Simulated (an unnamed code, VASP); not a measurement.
Two plane-wave programs on BaTe2

```xyz
6
Lattice="-3.6329 3.6329 4.5416 3.6329 -3.6329 4.5416 3.6329 3.6329 -4.5416" Properties=species:S:1:pos:R:3 pbc="T T T"
Ba    0.0000    0.0000    6.8124
Ba    0.0000    0.0000    2.2708
Te    2.6443   -0.9886    4.5416
Te    0.9886    2.6443    4.5416
Te    0.9886    4.6215    0.0000
Te    2.6443    0.9886    0.0000
```

The cell comes from a database or a generator and needn't be the stable form of this composition.

Alike in both runs: task single point; functional PBEsol; k mesh 4 × 4 × 4; occupations gaussian, width 0.1 eV; no spin polarisation.

|  | VASP | unnamed code |
| --- | --- | --- |
| version | VASP 6.6.1 | unnamed code |
| potentials or method | VASP PAW PBE potentials, release 64 (Ba_sv, Te) | scalar-relativistic, plane waves, PAW |
| plane-wave cutoff (eV) | 520 | 420 |
| valence electrons in the cell | 44 | 84 |

```tsv
	VASP	unnamed code	unnamed code less VASP
gap on the k mesh at the Fermi level (eV)	0.35	0.40	+0.054
least direct gap on the mesh (eV)	1.14	1.16	+0.021
pressure (GPa)	-1.6	-1.9	-0.28
largest component of the traceless stress (GPa)	0.18	0.19	+0.012
rms of the force components (eV/Å)	0.068	0.066	-0.0023
```

Atom by atom the forces differ by 0.002 eV/Å (rms over components). The functional is the same, so the differences come from potentials, cutoffs and numerics. The two sets of potentials don't hold the same shells in valence.

Caveats: the PAW data sets were made with another functional, which shifts forces and pressure a little (VASP); spin-orbit coupling is left out, which moves the levels of the heavy elements. As with any semilocal functional, this PBEsol gap is likely too small. A k mesh can miss the band edges.

Cost of the runs:

|  | VASP | unnamed code |
| --- | --- | --- |
| wall time | not given | 2 s |
| run on | 1 core | 4 threads |
| processor | Intel Xeon 6975P-C (Granite Rapids) | Intel Xeon Platinum 8488C (Sapphire Rapids) |
| launch command | `mpirun -np 1 vasp_std > vasp.out` | `dft run input.yaml --threads 4 --pin off --max-ram 9216MiB --backend cpu --events-out ev --progress --plain --runs-dir out` |

Each run was timed once on a host shared with other jobs, which can slow it. A run may also have computed things that aren't shown. The unnamed code was a development build.
